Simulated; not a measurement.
HfN on a mismatched substrate

Level of theory: DFT PBEsol, scalar-relativistic, plane waves, PAW. (420 eV cutoff, 16×16×12 k-mesh, Gaussian smearing of 0.10 eV, no spin polarisation)

The relaxed crystal:

```yaml
crystal:
  lattice:
    - [2.25087, 2.25087, 0.00000]
    - [-2.25087, 2.25087, 0.00000]
    - [0.00000, 0.00000, 4.50174]
  atoms:
    - { symbol: Hf, position: [0.00000, 0.00000, 0.00000] }
    - { symbol: Hf, position: [0.50000, 0.50000, 0.50000] }
    - { symbol: N, position: [0.50000, 0.50000, 0.00000] }
    - { symbol: N, position: [0.00000, 0.00000, 0.50000] }
```

The a-b plane is strained alike in both directions, as on a substrate, while c and the atoms relax within the symmetry that the strain leaves. Stress is positive in compression; energies are free energies at the smearing used, per atom. In a metal the modulus and the response of c depend on the k mesh and the smearing, and in simple metals such as Al they can be off by tens of per cent.

Spin–orbit coupling is left out, which can shift energies with elements as heavy as these.

```csv
strain (%),c (Å),σ in plane (GPa),ΔE (meV/atom)
-4.5,4.5777,42.17,121.60
-3.0,4.5500,25.63,51.57
-1.5,4.5216,11.95,12.45
+0.0,4.5017,0.06,0.00
+1.5,4.4790,-9.69,10.66
+3.0,4.4578,-17.62,40.57
+4.5,4.4368,-23.96,86.36
```

Get the biaxial modulus twice, from the stresses and from the energies of the innermost pair.

From stress: M = −Δσ/Δε = (11.95 − (-9.69)) / 0.030 = 721 GPa. Two in-plane directions each store σε/2, so the energy density is Mε²: M = (mean ΔE)/(V ε²) = 11.55 meV / (11.404 Å³ × 0.015²) × 0.16022 GPa Å³/meV = 721 GPa. The two agree.

How well does Mε², with M from the stresses, predict the outermost points?

104.0 meV predicted against 121.6 computed at -4.5 %; 104.0 meV predicted against 86.4 computed at +4.5 %. Compression costs more than stretching, the usual sign of bonds that stiffen as they shorten.

How does c respond, and up to what thickness can a film with 1 % or 2 % misfit stay coherent on a thick substrate?

c answers with ε_c = −0.32 ε. In an isotropic solid that ratio is 2ν/(1 − ν), so ν = r/(2 + r) = 0.14. A film of thickness h stores Mε²h per area, 72.1 mJ/m² per nm at 1 %. The Matthews–Blakeslee balance for pure edge misfit dislocations, h = b/(8πf(1 + ν)) × (ln(h/b) + 1), with b taken as the in-plane vector a = 3.18 Å, solved by iteration, gives 3.9 nm at f = 1 % and 1.4 nm at 2 %. This is an isotropic estimate in which the moduli cancel; the real Burgers vector, glide system, anisotropy and slow kinetics can shift it by a factor of a few, mostly upward.

Wall times with 4 atoms in the input, where recorded: PBEsol single point, 48 s; PBEsol cell relaxation (6 runs), 4.9 to 7 min each. They ran on one thread of Intel Xeon at 2.5 GHz (Skylake/Cascade Lake). Launch command: `dft run input.yaml --threads 1 --pin off --max-ram 2560MiB --backend cpu --events-out ev --progress --plain --runs-dir out`. This isn't a like-for-like benchmark. The hosts were shared, so the times are rough. The program was a development build.
